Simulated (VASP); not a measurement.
Write the native input for VASP 6.6.1 that does the following.

* Task: single point
* Functional: PBE
* Potentials or basis: VASP PAW PBE potentials, release 64 (Te, Mg)
* Cutoff: 520 eV
* k mesh: 7 × 7 × 4
* Occupations: fermi-dirac, width 0.05 eV
* Spin: no spin polarisation
* Further INCAR settings: ALGO = Normal; EDIFF = 1e-07; NBANDS = 16

The structure of MgTe lies in POSCAR:

```
MgTe
1.0
    4.2142942202      0.0000000000      0.0000000000
   -2.1071471101      3.6496858537      0.0000000000
    0.0000000000      0.0000000000      6.8621117800
Te Mg
2 2
Direct
    0.6729320000      0.3411820000      0.7564310000
    0.3357270000      0.6699630000      0.2527250000
    0.0001820000     -0.0059700000      0.0008910000
    0.0090230000      0.0057670000      0.5014470000
```

The cell comes from a database or a generator and needn't be the stable form of this composition.

The cell isn't the ideal one: atoms moved at random, drawn with an rms of 0.05 Å.

These files were run (other wordings do the same):

INCAR

```
SYSTEM = MgTe
  PREC = Accurate
  ENCUT = 520
  EDIFF = 1E-7
  ISMEAR = -1
  SIGMA = 0.05
  LREAL = .FALSE.
  LASPH = .TRUE.
  NELM = 80
  ALGO = Normal
  ISIF = 2
  LWAVE = .FALSE.
  LCHARG = .FALSE.
  GGA = PE
  NBANDS = 16
```

KPOINTS

```
regular mesh
0
G
  7 7 4
  0 0 0
```

Potentials or basis: VASP PAW PBE potentials, release 64 (Te, Mg).

The run is started by

```bash
$ cat potpaw_PBE.64/Te/POTCAR potpaw_PBE.64/Mg/POTCAR > POTCAR
$ mpirun -np 1 vasp_std > vasp.out
```

Results of the run:

The pressure is 0.5 GPa and the largest force is 0.162 eV/Å. The band gap on the k mesh is 1.04 eV, indirect (least direct gap 1.85 eV).

Caveat: spin-orbit coupling is left out, which moves the levels of the heavy elements; an odd mesh through Γ misses points on the zone boundary, where band edges often lie.

Run time: 2.1 min on 1 thread of Intel(R) Xeon(R) Platinum 8488C (Sapphire Rapids), with other jobs on the host, peak memory 0.33 GiB.
